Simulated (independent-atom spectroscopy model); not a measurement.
## AgRhO₂: ion backscattering

Material: AgRhO₂, density 7.559 g/cm³ (from a DFT-relaxed cell). Calculated for a thin film: kinematic factor at the mean atomic weight, Rutherford cross section in the laboratory frame with L'Ecuyer screening, area = atoms × cross section. Energy loss, isotope splitting and nuclear resonances are left out, resolution is ideal, and atoms about as light as the ion give no peak.

Conditions: 2 MeV ⁴He ions, scattering angle 170°.

| energy (keV) | assignment | relative intensity | kinematic factor | cross section (b/sr) |
| --- | --- | --- | --- | --- |
| 725 | O | 5.2 | 0.3625 | 0.0741 |
| 1714 | Rh | 91.7 | 0.8569 | 2.64 |
| 1726 | Ag | 100.0 | 0.8630 | 2.87 |

Q: How do the shares of the listed intensity compare with the atomic fractions?

A: Ag: 50.8 % of the intensity, 25.0 % of the atoms; Rh: 46.6 % of the intensity, 25.0 % of the atoms; O: 2.6 % of the intensity, 50.0 % of the atoms. The Rutherford cross section grows roughly as Z².
